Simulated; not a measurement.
# SiO2 (P4_2/mnm): band structure with PBE

Aim: the band structure of SiO2 with PBE.

All numbers are computed with an electronic-structure code; they aren't measurements. Logs are shortened: lines on timing, memory, paths and dates and some standing lists are left out, and cuts for length are marked.

## Step 1: The crystal as given

The structure is tetragonal, space group P4_2/mnm (No. 136). Conventional cell: a = 4.233 Å, b = 4.233 Å, c = 2.693 Å, α = 90.00°, β = 90.00°, γ = 90.00°. Si (site symmetry mmm) has 6 O at 1.78 to 1.84 Å as nearest neighbours. O (site symmetry m2m) has 3 Si at 1.78 to 1.84 Å as nearest neighbours.

The cell comes from a database or a generator and needn't be the stable form of this composition.

## Step 2: Band structure, PBE

input.yaml

```yaml
crystal:
  lattice:
    - [4.233169, 0.0, 0.0]
    - [0.0, 4.233169, 0.0]
    - [0.0, 0.0, 2.693495]
  atoms:
    - { symbol: Si, position: [0.0, 0.0, 0.0] }
    - { symbol: Si, position: [0.5, 0.5, 0.5] }
    - { symbol: O, position: [0.806839, 0.193161, 0.5] }
    - { symbol: O, position: [0.306839, 0.306839, 0.0] }
    - { symbol: O, position: [0.193161, 0.806839, 0.5] }
    - { symbol: O, position: [0.693161, 0.693161, 0.0] }
hamiltonian:
  xc: pbe
  pseudopotentials: { kind: paw }
kpoints:
  mp_grid: { grid: [6, 6, 10] }
  band_path:
    path:
      - [[0.0, 0.0, 0.0], [0.0, 0.5, 0.0], [0.5, 0.5, 0.0], [0.0, 0.0, 0.0], [0.0, 0.0, 0.5], [0.0, 0.5, 0.5], [0.5, 0.5, 0.5], [0.0, 0.0, 0.5]]
      - [[0.0, 0.5, 0.0], [0.0, 0.5, 0.5]]
      - [[0.5, 0.5, 0.0], [0.5, 0.5, 0.5]]
    npoints: 14
scf:
  occupations: { method: fermi_dirac, width: 0.05 }
  n_extra_bands: 15
output:
  forces: true
  stress: true
  eigenvalues: true
  fatbands: false
```

Potentials or basis: built-in PAW.

Launch:

```console
dft run input.yaml --threads 2 --pin off --max-ram 5632MiB --backend cpu --events-out ev --progress --plain --runs-dir out
```

What it wrote:

```text
Warning: RAYON_NUM_THREADS=2 ignored (pool sized by the plan → 2); use --threads N
scf.n_extra_bands = 15 over 16 filled bands (N_el = 32.0): the run solves 31 bands
Engine: dft, aarch64-unknown-linux-gnu
Pseudopotentials: kind: paw
Pseudopotential: Si, paw, valence charge 4, recommended cutoff 420 eV (normal), Si.paw
Pseudopotential: O, paw, valence charge 6, recommended cutoff 420 eV (normal), O.paw
Functional definition: PBE
  parameter kappa = 0.804
  parameter beta = 0.06672455060314922
  exchange = pbe_x(kappa = kappa, mu = beta*pi^2/3)
  correlation = pbe_c(beta = beta)
Crystal: 6 atoms, lattice volume = 48.267 Å³
Basis set: ecut = 420 eV, 961 PW (Γ), exchange–correlation on 60×60×40 points (8 copies of the dense FFT grid, shifted against one another)
Bands: 31, of which v1, the nominal top of the filled ones, is band 16 counted from 1 (15 counted from 0)
Symmetry: 16 space group operations
Space group: P42/mnm (ITA 136), of the structure as read, at distance tolerance 3.6e-5 Å
k-points: 60 of 360
Non-local potential: Si, projectors of the file, l = 0: 2, l = 1: 2, l = 2: 2
Non-local potential: O, projectors of the file, l = 0: 2, l = 1: 2, l = 2: 1
PAW form: soft (Blöchl's): semilocal exchange-correlation on the pseudo side does not see the compensation charge
PAW one-centre angular grid: Si, 110 points (default); XC on 64 Gauss nodes
PAW one-centre angular grid: O, 110 points (default); XC on 64 Gauss nodes
Initial density: superposition of atomic densities (neutral atoms: chi_scale 0, normalization atom), corrected by the library's trained network
Initial wavefunctions: pseudopotential atomic-orbital guess
Functional: x = pbe(κ = 0.804, μ = 0.2195149727645171), c = pbe(β = 0.06672455060314922)
SCF iter   1: F=—  HF=-3547.017665 eV  |F-HF|=—  |Δ(HF+E_count)|=         —  Δρ=2.78e-3  dr2=1.18e-3  ethr=1.77e-3  ⟨swp⟩=5.6  Hψ=9562  notcnv=0  defer=202
preconditioner: auto → none  [insulator: Δε(μ)=5.031 eV  Ē_g=21.623 eV  σ=0.050 eV  W_gap=1.00  n_scr=10 (ndim 8)  ℏωp=30.2 eV  f_vac=0.000  D(μ)=0.00/eV (n_scr^D=0)  ε∞_Penn≈3.0]
SCF iter   2: F=—  HF=-3547.018475 eV  |F-HF|=—  |Δ(HF+E_count)|=   8.10e-4  Δρ=1.35e-3  dr2=2.35e-4  ethr=3.68e-6  ⟨swp⟩=2.0  Hψ=3248  notcnv=0  defer=334
SCF iter   3: F=—  HF=-3547.018662 eV  |F-HF|=—  |Δ(HF+E_count)|=   1.87e-4  Δρ=2.49e-4  dr2=1.93e-5  ethr=7.35e-7  ⟨swp⟩=2.2  Hψ=2194  notcnv=0  defer=334
SCF iter   4: F=—  HF=-3547.018649 eV  |F-HF|=—  |Δ(HF+E_count)|=   1.31e-5  Δρ=7.56e-5  dr2=1.80e-6  ethr=6.03e-8  ⟨swp⟩=2.6  Hψ=2113  notcnv=0  defer=334
iter 5 did not close the SCF: its close was put off for the readings that it lacked (scf_convergence_deferred on its scf_iter line)
SCF iter   5: F=-3547.018649 eV  HF=-3547.018649 eV  |F-HF|=1.13e-8  |Δ(HF+E_count)|=   5.30e-8  Δρ=6.78e-6  dr2=5.79e-9  ethr=5.61e-9  ⟨swp⟩=2.3  Hψ=2273  notcnv=0  defer=334
SCF iter   6: F=-3547.018649 eV  HF=-3547.018649 eV  |F-HF|=6.01e-10  |Δ(HF+E_count)|=   1.32e-8  Δρ=1.59e-6  dr2=9.69e-10  ethr=1.81e-11  ⟨swp⟩=7.1  Hψ=9324  notcnv=0
SCF 1 converged in 6 iterations: F = -3547.018649 eV  dr2 = 9.69e-10
NSCF: frozen V_eff on 129 k-points
SCF converged after 6 iterations
Free energy (F): -3547.018649 eV
Harris-Foulkes:  -3547.018649 eV  (|F-HF|=6.01e-10)
Internal energy: -3547.018649 eV  (E = F + TS)
E sigma→0 (E₀):  -3547.018649 eV
Fermi energy:    12.528932 eV
--- Per-component energies (eV) ---
  E_band       = 53.206778
  E_kinetic    = 810.572599
  E_local      = -1244.054612  (includes V_loc(G=0)·N_el)
  E_nonlocal   = 235.653419
  E_hartree    = 440.696610
  E_xc         = -411.032153
  E_vxc        = -478.412365  (∫ρ·V_xc dr)
  E_paw        = -1661.184530  (= ΣΔE_a)
  E_vpaw       = -151.956153  (= ΣTr[D̂ρ^β])
  E_aug_tail   = 0.010304  (compensation charges beyond the density's cutoff)
  E_ewald      = -1717.680287
  E_smearing   = -0.000000  (= −TS)
  E_closure    = -0.000000  (closes the sum)
  Σ components = -3547.018649   (vs F -3547.018649, Δ=0.00e0)
--- Forces (eV/Å), atoms counted from 1 ---
  atom   1  Si     0.00000000    -0.00000000    -0.00000000
  atom   2  Si     0.00000000    -0.00000000     0.00000000
  atom   3  O      0.00815738    -0.00815738     0.00000000
  atom   4  O      0.00815738     0.00815738     0.00000000
  atom   5  O     -0.00815738     0.00815738    -0.00000000
  atom   6  O     -0.00815738    -0.00815738    -0.00000000
  max |Σ_I F_I| component: 3.47e-18 eV/Å
--- Stress (GPa, compression-positive) ---
        0.133000       0.000000       0.000000
        0.000000       0.133000       0.000000
        0.000000       0.000000      -0.530994
  P = ⅓ Tr σ = -0.0883 GPa (-0.883 kbar)
--- Band table (eV; the first three rows and the last of 60) ---
  k-point 0: bands = ["-12.1877", "-8.7319", "-8.7319", "-8.5577", "-0.6028", "3.7933", "3.7933", "4.0794", "4.7921", "5.0644", "6.9867", "6.9867", "7.5108", "9.1563", "9.1563", "10.0062", "15.0378", "16.6100", "18.2994", "18.2994", "21.1013", "21.4982", "23.7492", "23.7492", "25.3474", "25.4820", "26.4127", "27.2159", "27.4042", "27.8027", "27.8027"]
  k-point 1: bands = ["-12.0591", "-8.6669", "-8.6669", "-8.5401", "-0.5536", "3.9031", "3.9031", "4.2205", "4.4217", "4.8870", "6.5394", "6.5394", "7.0108", "9.0664", "9.0664", "9.8958", "15.5460", "17.3001", "18.8708", "18.8708", "20.4460", "22.2001", "23.7205", "23.7205", "25.0092", "25.3543", "25.8091", "26.9788", "26.9788", "27.1055", "27.7211"]
  k-point 2: bands = ["-11.6843", "-8.5298", "-8.4896", "-8.4896", "-0.4355", "3.6999", "4.2197", "4.2197", "4.2218", "4.6358", "5.5132", "5.5132", "6.0642", "8.7790", "8.7790", "9.5486", "16.5554", "18.8344", "19.9812", "20.2232", "20.2232", "23.0698", "23.6148", "23.6148", "24.2365", "24.6610", "24.9876", "25.6695", "25.6695", "26.5458", "29.1108"]
  k-point 59: bands = ["-9.3159", "-9.3159", "-8.1708", "-8.1708", "-0.4879", "-0.4879", "2.1347", "2.1347", "5.5541", "5.5541", "5.6817", "5.6817", "8.2861", "8.2861", "8.5370", "8.5370", "16.8373", "16.8373", "20.7242", "20.7242", "21.6091", "21.6091", "23.9143", "23.9143", "25.1980", "25.1980", "25.5430", "25.5430", "27.0282", "27.0282", "28.9460"]
```

Wall time 5.5 s (2 threads of Arm Neoverse V1, shared host); peak memory 0.34 GiB.

What came out:

* Free energy: -3547.0186 eV
* Pressure: -0.1 GPa
* Largest force: 0.012 eV/Å
* Band gap on the k mesh: 5.03 eV, direct
* Band gap along the path: 5.03 eV, direct

Forces on the atoms (eV/Å):
```
Si   0.000  0.000  0.000
Si   0.000  0.000  0.000
O    0.008 -0.008  0.000
O    0.008  0.008  0.000
O   -0.008  0.008  0.000
O   -0.008 -0.008  0.000
```

Stress tensor (GPa, compression positive):
```
 0.13  0.00  0.00
 0.00  0.13  0.00
 0.00  0.00 -0.53
```

Levels at the corners of the path, in eV from the valence-band top:
| point | band 12 | band 13 | band 14 | band 15 | band 16 | band 17 | band 18 | band 19 | band 20 | band 21 |
| --- | --- | --- | --- | --- | --- | --- | --- | --- | --- | --- |
| Γ | -3.02 | -2.50 | -0.85 | -0.85 | 0.00 | 5.03 | 6.60 | 8.29 | 8.29 | 11.10 |
| X | -3.70 | -2.61 | -2.61 | -1.04 | -1.04 | 7.30 | 7.30 | 8.89 | 8.89 | 10.81 |
| M | -3.14 | -2.54 | -2.54 | -2.16 | -2.16 | 7.02 | 7.02 | 9.79 | 9.79 | 12.72 |
| Γ | -3.02 | -2.50 | -0.85 | -0.85 | 0.00 | 5.03 | 6.60 | 8.29 | 8.29 | 11.10 |
| Z | -4.45 | -2.88 | -2.88 | -2.56 | -2.56 | 8.65 | 8.65 | 12.25 | 12.25 | 12.34 |
| R | -3.79 | -2.20 | -2.20 | -1.67 | -1.67 | 8.45 | 8.45 | 9.48 | 9.48 | 12.12 |
| A | -4.32 | -1.72 | -1.72 | -1.47 | -1.47 | 6.83 | 6.83 | 10.72 | 10.72 | 11.60 |
| Z | -4.45 | -2.88 | -2.88 | -2.56 | -2.56 | 8.65 | 8.65 | 12.25 | 12.25 | 12.34 |
| X | -3.70 | -2.61 | -2.61 | -1.04 | -1.04 | 7.30 | 7.30 | 8.89 | 8.89 | 10.81 |
| R | -3.79 | -2.20 | -2.20 | -1.67 | -1.67 | 8.45 | 8.45 | 9.48 | 9.48 | 12.12 |
| M | -3.14 | -2.54 | -2.54 | -2.16 | -2.16 | 7.02 | 7.02 | 9.79 | 9.79 | 12.72 |
| A | -4.32 | -1.72 | -1.72 | -1.47 | -1.47 | 6.83 | 6.83 | 10.72 | 10.72 | 11.60 |

Caveat: the pressure holds a Pulay correction of +1.0 GPa for the finite cutoff. PBE gaps usually lie below the measured ones, often by a third to a half.
